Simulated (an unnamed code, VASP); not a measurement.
Two plane-wave programs on CuCl2

The input INCAR:

```
SYSTEM = CuCl2
PREC = Accurate ; ENCUT = 520
EDIFF = 1E-7 ; ISMEAR = -1
SIGMA = 0.05 ; LREAL = .FALSE.
LASPH = .TRUE. ; NELM = 60
ALGO = Normal ; ISIF = 2
LWAVE = .FALSE. ; LCHARG = .FALSE.
GGA = PE ; NBANDS = 20
```

File KPOINTS:

```
Automatic mesh
0
G
  8 8 8
  0 0 0
```

Contents of POSCAR:

```
CuCl2
1.0
   -2.2697922763      2.2697922763      6.9053341452
    2.2697922763     -2.2697922763      6.9053341452
    2.2697922763      2.2697922763     -6.9053341452
Cu Cl
1 2
Direct
    0.0000000000      0.0000000000      0.0000000000
    0.0000000000      0.5000000000      0.5000000000
    0.5000000000      0.0000000000      0.5000000000
```

input.yaml

```yaml
crystal:
  lattice:
    - [-2.2697922763, 2.2697922763, 6.9053341452]
    - [2.2697922763, -2.2697922763, 6.9053341452]
    - [2.2697922763, 2.2697922763, -6.9053341452]
  atoms:
    - { symbol: Cu, position: [0.0, 0.0, 0.0] }
    - { symbol: Cl, position: [0.0, 0.5, 0.5] }
    - { symbol: Cl, position: [0.5, 0.0, 0.5] }
hamiltonian:
  xc: pbe
  pseudopotentials: { kind: paw }
kpoints:
  mp_grid: { grid: [8, 8, 8] }
scf:
  occupations: { method: fermi_dirac, width: 0.05 }
output:
  forces: true
  stress: true
  eigenvalues: true
  write_density: true
  write_potential: true
  elf: true
  volumetric_format: npy
```

Change from the starting cell: volume scaled by 1.02.

Alike in both runs: task single point; functional PBE; k mesh 8 × 8 × 8; occupations fermi-dirac, width 0.05 eV; no spin polarisation.

```csv
,VASP,unnamed code
version,VASP 6.6.1,unnamed code
potentials or method,"VASP PAW PBE potentials, release 64 (Cu, Cl)",unnamed-code PAW
plane-wave cutoff (eV),520,420
valence electrons in the cell,25,33
```

VASP gave:

* gap on the k mesh at the Fermi level (eV): none
* pressure (GPa): -0.1
* largest component of the traceless stress (GPa): 0.10

Task: Estimate the unnamed code's values.

Result: gap on the k mesh at the Fermi level (eV): none; pressure (GPa): -0.1; largest component of the traceless stress (GPa): 0.13.

A gap of «none» marks a metal or a gap that the smearing closes. With one functional, cell and mesh, what is left measures potentials, basis and numerics. The two sets of potentials don't hold the same shells in valence.

Caveats: an odd number of electrons without spin polarisation forces a metal; a magnetic or distorted state may lie lower; the run has no spin polarisation; semilocal functionals often make such compounds metallic where correlation or magnetic order opens a gap, which also shifts bond lengths.

How long it took:

|  | VASP | unnamed code |
| --- | --- | --- |
| wall time | not given | 6.8 s |
| run on | 1 core | 2 threads |
| processor | AMD EPYC 7R43 (Zen 3) | Arm Neoverse V2 |
| launch command | `mpirun -np 1 vasp_std > vasp.out` | `dft run input.yaml --threads 2 --pin off --max-ram 5120MiB --backend cpu --events-out ev --progress --plain --runs-dir out` |

Each time is that of a single run on a shared host, so it is rough. A run may also have computed things that aren't shown. The unnamed code was a development build.
